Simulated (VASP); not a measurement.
Runs of VASP 6.6.1 on AlAs. It takes space group P6_3mc (No. 186, hexagonal). Conventional cell: a = 4.002 Å, b = 4.002 Å, c = 6.578 Å, α = 90.00°, β = 90.00°, γ = 120.00°. As (site symmetry 3m) has 4 Al at 2.45 to 2.46 Å as nearest neighbours. Around Al (site symmetry 3m) lie 4 As at 2.45 to 2.46 Å. Measurements of this composition are mostly on another form, of space group No. 216.

| task | level | potentials or basis | cell | k mesh | cutoff (eV) | smearing | grid for exact exchange (PRECFOCK) | other keys | gap on the mesh (eV) | pressure (GPa) | largest force (eV/Å) |
| --- | --- | --- | --- | --- | --- | --- | --- | --- | --- | --- | --- |
| single point | RPBE | VASP PAW PBE potentials, release 64 (As, Al) | as given | 8 × 8 × 4 | 520 | gaussian 0.05 eV | - | - | 1.83 | (b) | 0.01 |
| density of states | HSEsol | VASP PAW PBE potentials, release 64 (As, Al) | cell strained at random at fixed volume | 5 × 5 × 3 | 520 | tetrahedron | Fast | - | 2.37 | -1.0 | 0.10 |
| relaxation of cell and atoms | LDA | VASP PAW LDA potentials, release 64 (As, Al) | relaxed from: cell strained at random at fixed volume | 8 × 8 × 4 | 600 | tetrahedron | - | ISMEAR = -5; SIGMA = 0.1; ALGO = VeryFast | 1.63 | 0.0 | 0.02 |
| electron localisation function | BLYP | VASP PAW PBE potentials, release 64 (As, Al) | as given | 8 × 8 × 4 | 520 | gaussian 0.01 eV | - | - | 1.88 | (a) | 0.02 |

Alike in all rows: no spin polarisation.

Problem. Fill in the values left out.

Solution. (a) 4.9; (b) 3.8.

Caveats: the PAW data sets were made with another functional, which shifts forces and pressure a little (some runs); an odd mesh through Γ misses points on the zone boundary, where band edges often lie (some runs).

A k mesh can miss the band edges, and the runs leave out spin-orbit coupling on As.

Runs at the PBE level aren't shown here.

Time and hardware: 4 timed runs behind this (inputs of 4 atoms) took 23 s to 8.3 min of wall time each, on one MPI rank of Intel Xeon 6975P-C (Granite Rapids). For example: RPBE single point, 23 s; LDA cell relaxation, 3.9 min. Launch command of the longest: `mpirun -np 1 vasp_std > vasp.out`. The times give a sense of scale, and aren't a controlled comparison. The hosts were shared, so the times are rough.
